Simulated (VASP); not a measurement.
# GaN (F-43m) in VASP: a series of runs, part 2 of 2

VASP 6.6.1. The steps go on from the part before.

## Step 5: Phonons, PBE

This run uses another cell than the first one, of 11.76 Å³/atom, 1.058 times its volume.

File POSCAR:

```
GaN
1.0
    0.0000000000      2.2741012842      2.2741012842
    2.2741012842      0.0000000000      2.2741012842
    2.2741012842      2.2741012842      0.0000000000
  Ga              N
     1     1
Direct
     0.0000000000000000    0.0000000000000000    0.0000000000000000
     0.7500000000000000    0.7500000000000000    0.7500000000000000
```

File INCAR.step1:

```
PREC = Accurate ; ENCUT = 600
EDIFF = 1E-8 ; ISMEAR = 0
SIGMA = 0.03 ; LREAL = F
LASPH = T ; NELM = 80
ALGO = Fast ; ISIF = 3
LWAVE = F ; LCHARG = F
GGA = PE ; IBRION = 2
NSW = 40 ; EDIFFG = -0.002
```

File INCAR.step2:

```
PREC = Accurate ; ENCUT = 600
EDIFF = 1E-8 ; ISMEAR = 0
SIGMA = 0.03 ; LREAL = F
LASPH = T ; NELM = 80
ALGO = Fast ; ISIF = 2
LWAVE = F ; LCHARG = F
GGA = PE ; IBRION = 6
NFREE = 2 ; POTIM = 0.015
NSW = 1
```

File KPOINTS:

```
Automatic mesh
0
Gamma
  10 10 10
```

Potentials or basis: VASP PAW PBE potentials, release 64 (Ga_d, N).

On the command line:

```bash
$ cat potpaw_PBE.64/Ga_d/POTCAR potpaw_PBE.64/N/POTCAR > POTCAR
$ cp INCAR.step1 INCAR
$ mpirun -np 1 vasp_std > vasp.out
$ cp CONTCAR POSCAR
$ cp INCAR.step2 INCAR
$ mpirun -np 1 vasp_std > vasp.out
```

OUTCAR:

```text
PREC = Accurate
   ENCUT = 600
   EDIFF = 1E-8
   ISMEAR = 0
   LREAL = F
   LASPH = T
   NELM = 80
   ISIF = 2
   GGA = PE
   IBRION = 6
   NFREE = 2
   POTIM = 0.015
   NSW = 1

 ion  position               nearest neighbor table
   1  0.000  0.000  0.000-   2 1.97   2 1.97   2 1.97   2 1.97
   2  0.750  0.750  0.750-   1 1.97   1 1.97   1 1.97   1 1.97

  LATTYP: Found a face centered cubic cell.
 ALAT       =     4.5482025684

  Lattice vectors:

 A1 = (   0.0000000000,   2.2741012842,   2.2741012842)
 A2 = (   2.2741012842,   0.0000000000,   2.2741012842)
 A3 = (   2.2741012842,   2.2741012842,   0.0000000000)

Analysis of symmetry for initial positions (statically):
=====================================================================
 Subroutine PRICEL returns:
 Original cell was already a primitive cell.

 Routine SETGRP: Setting up the symmetry group for a
 face centered cubic supercell.

 Subroutine GETGRP returns: Found 24 space group operations
 (whereof 24 operations were pure point group operations)
 out of a pool of 48 trial point group operations.

The static configuration has the point symmetry T_d .

Analysis of symmetry for dynamics (positions and initial velocities):
=====================================================================
 Subroutine PRICEL returns:
 Original cell was already a primitive cell.

 Routine SETGRP: Setting up the symmetry group for a
 face centered cubic supercell.

 Subroutine GETGRP returns: Found 24 space group operations
 (whereof 24 operations were pure point group operations)
 out of a pool of 48 trial point group operations.

The dynamic configuration has the point symmetry T_d .

 Subroutine INISYM returns: Found 24 space group operations
 (whereof 24 operations are pure point group operations),
 and found     1 'primitive' translations

----------------------------------------------------------------------------------------

                                     Primitive cell

  volume of cell :      23.5212

  direct lattice vectors                    reciprocal lattice vectors
     0.000000000  2.274101284  2.274101284    -0.219867076  0.219867076  0.219867076
     2.274101284  0.000000000  2.274101284     0.219867076 -0.219867076  0.219867076
     2.274101284  2.274101284  0.000000000     0.219867076  0.219867076 -0.219867076

  length of vectors
     3.216064878  3.216064878  3.216064878     0.380820947  0.380820947  0.380820947

  position of ions in fractional coordinates (direct lattice)
     0.000000000  0.000000000  0.000000000
     0.750000000  0.750000000  0.750000000

  ion indices of the primitive-cell ions
   primitive index   ion index
                 1           1
                 2           2

----------------------------------------------------------------------------------------

 KPOINTS: Automatic mesh

[... 113 lines left out ...]
  ---------------------------------------------------
  ext. energy  EPLUGINS =         0.00000000
  ---------------------------------------------------
  free energy    TOTEN  =       -12.15505642 eV

  energy without entropy =      -12.15505642  energy(sigma->0) =      -12.15505642

------------------------ aborting loop because EDIFF is reached ----------------------------------------

  FORCE on cell =-STRESS in cart. coord.  units (eV):
  Direction    XX          YY          ZZ          XY          YZ          ZX
  --------------------------------------------------------------------------------------
  -------------------------------------------------------------------------------------
  Total       -0.0035653     -0.0035653     -0.0035653      0.0000000      0.0000000      0.0000000
  in kB       -0.2428519     -0.2428519     -0.2428519      0.0000000      0.0000000      0.0000000
  external PRESSURE =      -0.2428519 kB  Pullay stress =       0.0000000 kB
[... 131 lines left out ...]
--------------------------------------- Ionic step        5  -------------------------------------------

 number of electron      18.0000002 magnetization

 Free energy of the ion-electron system (eV)
  ---------------------------------------------------
  ext. energy  EPLUGINS =         0.00000000
  ---------------------------------------------------
  free energy    TOTEN  =       -12.15378519 eV

  energy without entropy =      -12.15378519  energy(sigma->0) =      -12.15378519

 E-fermi :   5.1687     XC(G=0): -11.5217

 val. band max:        5.0181002601   @ k =   0.0000   0.0000   0.0000
 cond. band min:       6.5371438028   @ k =   0.0000   0.0000   0.0000
 fundamental gap:      1.5190435427
 Fermi energy:         5.1686931387

 k-point     1 :       0.0000    0.0000    0.0000
  band No.  band energies     occupation
      1     -10.7170      2.00000
      2      -8.4386      2.00000
      3      -8.4339      2.00000
      4      -8.4306      2.00000
      5      -8.1416      2.00000
      6      -8.1415      2.00000
      7       4.9579      2.00000
      8       4.9893      2.00000
      9       5.0181      2.00000
     10       6.5371      0.00000
     11      15.0996      0.00000
     12      15.1196      0.00000
     13      15.1471      0.00000
[... 354 lines left out ...]
  band No.  band energies     occupation
      1      -9.8392      2.00000
      2      -8.3105      2.00000
      3      -8.2307      2.00000
      4      -8.2277      2.00000
      5      -8.0862      2.00000
      6      -7.1841      2.00000
      7       0.0465      2.00000
      8       2.5820      2.00000
      9       2.9183      2.00000
     10       9.4052      0.00000
     11      11.9341      0.00000
     12      15.6505      0.00000
     13      17.5968      0.00000

 [... further k-points ...]

------------------------ aborting loop because EDIFF is reached ----------------------------------------

  FORCE on cell =-STRESS in cart. coord.  units (eV):
  Direction    XX          YY          ZZ          XY          YZ          ZX
  --------------------------------------------------------------------------------------
  -------------------------------------------------------------------------------------
  Total       -0.0035497      0.0002542      0.0002542      0.0000000     -0.1056459      0.0000000
  in kB       -0.2417920      0.0173175      0.0173175      0.0000000     -7.1962067      0.0000000
  external PRESSURE =      -0.0690523 kB  Pullay stress =       0.0000000 kB
[... 17 lines left out ...]
  FREE ENERGIE OF THE ION-ELECTRON SYSTEM (eV)
  ---------------------------------------------------
  free  energy   TOTEN  =       -12.1537851858 eV

  energy  without entropy=      -12.1537851858  energy(sigma->0) =      -12.15378519

 INTERNAL STRAIN TENSORS FROM DISPLACED ATOMS
 ============================================

 INTERNAL STRAIN TENSOR FOR ION    1 for displacements in x,y,z  (eV/Angst):
          X           Y           Z          XY          YZ          ZX
  --------------------------------------------------------------------------------
  x     0.00000    -0.00000    -0.00000     0.00000    -7.04222     0.00000
  y     0.00000     0.00000     0.00000     0.00000     0.00000    -7.04222
  z    -0.00000    -0.00000     0.00000    -7.04222     0.00000     0.00000

 INTERNAL STRAIN TENSOR FOR ION    2 for displacements in x,y,z  (eV/Angst):
          X           Y           Z          XY          YZ          ZX
  --------------------------------------------------------------------------------
  x     0.00000    -0.00000    -0.00000     0.00000     7.04540     0.00000
  y     0.00000     0.00000     0.00000     0.00000     0.00000     7.04540
  z    -0.00000    -0.00000     0.00000     7.04540     0.00000     0.00000

 Eigenvectors and eigenvalues of the dynamical matrix
 ----------------------------------------------------

   1 f  =   15.389668 THz    96.696135 2PiTHz  513.344064 cm-1    63.646524 meV
             X         Y         Z           dx          dy          dz
      0.000000  0.000000  0.000000     0.000000   -0.063353   -0.404149
      3.411152  3.411152  3.411152     0.000000    0.141313    0.901488
[... 21 lines left out ...]
   6 f/i=    0.002514 THz     0.015793 2PiTHz    0.083843 cm-1     0.010395 meV
             X         Y         Z           dx          dy          dz
      0.000000  0.000000  0.000000     0.000000   -0.150612    0.899981
      3.411152  3.411152  3.411152     0.000000   -0.067521    0.403473

 ELASTIC MODULI CONTR FROM IONIC RELAXATION (kBar)
 Direction    XX          YY          ZZ          XY          YZ          ZX
 --------------------------------------------------------------------------------
 XX          -0.0000     -0.0000     -0.0000      0.0000      0.0000     -0.0000
 YY          -0.0000     -0.0000     -0.0000      0.0000      0.0000      0.0000
 ZZ          -0.0000     -0.0000     -0.0000      0.0000      0.0000     -0.0000
 XY           0.0000      0.0000      0.0000   -299.0181      0.0000      0.0000
 YZ           0.0000      0.0000      0.0000      0.0000   -299.0181      0.0000
 ZX          -0.0000      0.0000     -0.0000      0.0000      0.0000   -299.0181
 --------------------------------------------------------------------------------
```

It took 2.3 min on 1 thread of AMD EPYC 9R45 (Zen 5), shared host; peak memory 0.22 GiB.

What came out:

```
Highest phonon frequency at Γ, LO-TO splitting left out : 513 cm⁻¹
```

Phonon frequencies in cm⁻¹ (negative: imaginary):
```csv
q point,frequencies
"(0.000, 0.000, 0.000)",0 0 0 513 513 513
```

## Step 6: Dielectric tensor, PBE

This run uses another cell than the first one, of 11.76 Å³/atom, 1.058 times its volume.

File INCAR:

```
PREC = Accurate ; ENCUT = 600
EDIFF = 1E-8 ; ISMEAR = 0
SIGMA = 0.03 ; LREAL = F
LASPH = T ; NELM = 80
ALGO = Fast ; ISIF = 2
LWAVE = F ; LCHARG = F
GGA = PE ; LEPSILON = T
```

File KPOINTS:

```
Automatic mesh
0
Monkhorst-Pack
  18 18 18
```

POSCAR: that of step 5 with these lines changed.

```diff
@@ -1,2 +1,2 @@
-GaN
+GaN                                     
 1.0
@@ -5,3 +5,3 @@
     2.2741012842      2.2741012842      0.0000000000
-  Ga              N
+  Ga              N             
      1     1
```

Potentials or basis: VASP PAW PBE potentials, release 64 (Ga_d, N).

On the command line:

```bash
$ cat potpaw_PBE.64/Ga_d/POTCAR potpaw_PBE.64/N/POTCAR > POTCAR
$ mpirun -np 1 vasp_std > vasp.out
```

OUTCAR:

```text
PREC = Accurate
   ENCUT = 600
   EDIFF = 1E-8
   ISMEAR = 0
   LREAL = F
   LASPH = T
   NELM = 80
   ISIF = 2
   GGA = PE
   LEPSILON = T

 ion  position               nearest neighbor table
   1  0.000  0.000  0.000-   2 1.97   2 1.97   2 1.97   2 1.97
   2  0.750  0.750  0.750-   1 1.97   1 1.97   1 1.97   1 1.97

  LATTYP: Found a face centered cubic cell.
 ALAT       =     4.5482025684

  Lattice vectors:

 A1 = (   0.0000000000,   2.2741012842,   2.2741012842)
 A2 = (   2.2741012842,   0.0000000000,   2.2741012842)
 A3 = (   2.2741012842,   2.2741012842,   0.0000000000)

Analysis of symmetry for initial positions (statically):
=====================================================================
 Subroutine PRICEL returns:
 Original cell was already a primitive cell.

 Routine SETGRP: Setting up the symmetry group for a
 face centered cubic supercell.

 Subroutine GETGRP returns: Found 24 space group operations
 (whereof 24 operations were pure point group operations)
 out of a pool of 48 trial point group operations.

The static configuration has the point symmetry T_d .

Analysis of symmetry for dynamics (positions and initial velocities):
=====================================================================
 Subroutine PRICEL returns:
 Original cell was already a primitive cell.

 Routine SETGRP: Setting up the symmetry group for a
 face centered cubic supercell.

 Subroutine GETGRP returns: Found 24 space group operations
 (whereof 24 operations were pure point group operations)
 out of a pool of 48 trial point group operations.

The dynamic configuration has the point symmetry T_d .

 Subroutine INISYM returns: Found 24 space group operations
 (whereof 24 operations are pure point group operations),
 and found     1 'primitive' translations

----------------------------------------------------------------------------------------
[... 563 lines left out ...]
          -0.000000     6.223642     0.000000
           0.000000     0.000000     6.223642
 ------------------------------------------------------

 Free energy of the ion-electron system (eV)
  ---------------------------------------------------
  ---------------------------------------------------
  free energy    TOTEN  =        -0.35826593 eV

  energy without entropy =       -0.35826593

------------------------ aborting loop because EDIFF is reached ----------------------------------------

--------------------------------------- Ionic step        2  -------------------------------------------

------------------------ aborting loop because EDIFF is reached ----------------------------------------

--------------------------------------- Ionic step        3  -------------------------------------------

 Free energy of the ion-electron system (eV)
  ---------------------------------------------------
  ---------------------------------------------------
  free energy    TOTEN  =        -0.35826570 eV

  energy without entropy =       -0.35826570

------------------------ aborting loop because EDIFF is reached ----------------------------------------

 PIEZOELECTRIC TENSOR FIELD DIRECTION 3  (e Angst)
 -----------------------------------------------------------------------------
    -0.00020  1.51907  0.00000           (  0.00000  0.10064  0.00000)
     1.51907 -0.00020  0.00000           (  0.10064  0.00000  0.00000)
     0.00000  0.00000 -0.00011           (  0.00000  0.00000  0.00000)

 PIEZOELECTRIC TENSOR FIELD DIRECTION 3  (C/m^2)
 -----------------------------------------------------------------------------
    -0.00014  1.03474  0.00000
     1.03474 -0.00014  0.00000
     0.00000  0.00000 -0.00007

 MACROSCOPIC STATIC DIELECTRIC TENSOR (including local field effects in DFT)
 ------------------------------------------------------
           6.088756     0.000000    -0.000000
          -0.000000     6.088756    -0.000000
           0.000000     0.000000     6.088756
 ------------------------------------------------------

 PIEZOELECTRIC TENSOR (including local field effects)  for field in x, y, z        (e  Angst)
          XX          YY          ZZ          XY          YZ          ZX
  --------------------------------------------------------------------------------
  x     0.00000    -0.00000    -0.00000     0.00000     1.51951     0.00000
  y     0.00000    -0.00000     0.00000    -0.00000     0.00000     1.51951
  z     0.00000     0.00000     0.00000     1.51951     0.00000     0.00000

 PIEZOELECTRIC TENSOR (including local field effects)  for field in x, y, z        (C/m^2)
          XX          YY          ZZ          XY          YZ          ZX
  --------------------------------------------------------------------------------
  x     0.00000    -0.00000    -0.00000     0.00000     1.03503     0.00000
  y     0.00000    -0.00000     0.00000    -0.00000     0.00000     1.03503
  z     0.00000     0.00000     0.00000     1.03503     0.00000     0.00000

 BORN EFFECTIVE CHARGES (including local field effects) (in |e|, cummulative output)
 ---------------------------------------------------------------------------------
 ion    1
    1     2.68092    -0.00000    -0.00000
    2    -0.00000     2.68092     0.00000
    3     0.00000     0.00000     2.68092
 ion    2
    1    -2.68092     0.00000     0.00000
    2     0.00000    -2.68092    -0.00000
    3     0.00000    -0.00000    -2.68092
```

stdout:

```text
POSCAR found type information on POSCAR GaN
 POSCAR found :  2 types and       2 ions
 scaLAPACK will be used
 LDA part: xc-table for (Slater+PW92), standard interpolation
 -----------------------------------------------------------------------------
[... 99 lines left out ...]
 LRF_COMMUTATOR internal error: the vector H(1)-e(1) S(1) |phi(0)> is not orthog
 onal to |phi(0)> (-1.338766671428321E-004,-1.219163658916500E-014)
 LRF_COMMUTATOR internal error: the vector H(1)-e(1) S(1) |phi(0)> is not orthog
 onal to |phi(0)> (-1.139855153698133E-004,-2.317590563905014E-015)
 LRF_COMMUTATOR internal error: the vector H(1)-e(1) S(1) |phi(0)> is not orthog
 onal to |phi(0)> (-1.078009749735098E-004,-5.065392549852277E-015)
 LRF_COMMUTATOR internal error: the vector H(1)-e(1) S(1) |phi(0)> is not orthog
 onal to |phi(0)> (-1.058792030601552E-004,7.632783294297951E-016)
 LRF_COMMUTATOR internal error
```

Wall time 55 min (1 thread of AMD EPYC 9R45 (Zen 5), shared host); peak memory 2.4 GiB.

What came out:

```
Electronic dielectric tensor (diagonal) : 6.09
Born charges (mean of the diagonal)     : Ga +2.68; N -2.68 e
```

Levels at points of the mesh, in eV from the valence-band top:
```csv
k point,band 7,band 8,band 9,band 10,band 11,band 12
"(0.03, 0.03, 0.03)",-0.12,0.00,0.00,1.67,10.09,10.15
```

Electronic dielectric tensor:
```
6.09 0.00 0.00
0.00 6.09 0.00
0.00 0.00 6.09
```

Born effective charge tensors (e):
atom 1, Ga
```
2.68 0.00 0.00
0.00 2.68 0.00
0.00 0.00 2.68
```
atom 2, N
```
-2.68  0.00  0.00
 0.00 -2.68  0.00
 0.00  0.00 -2.68
```
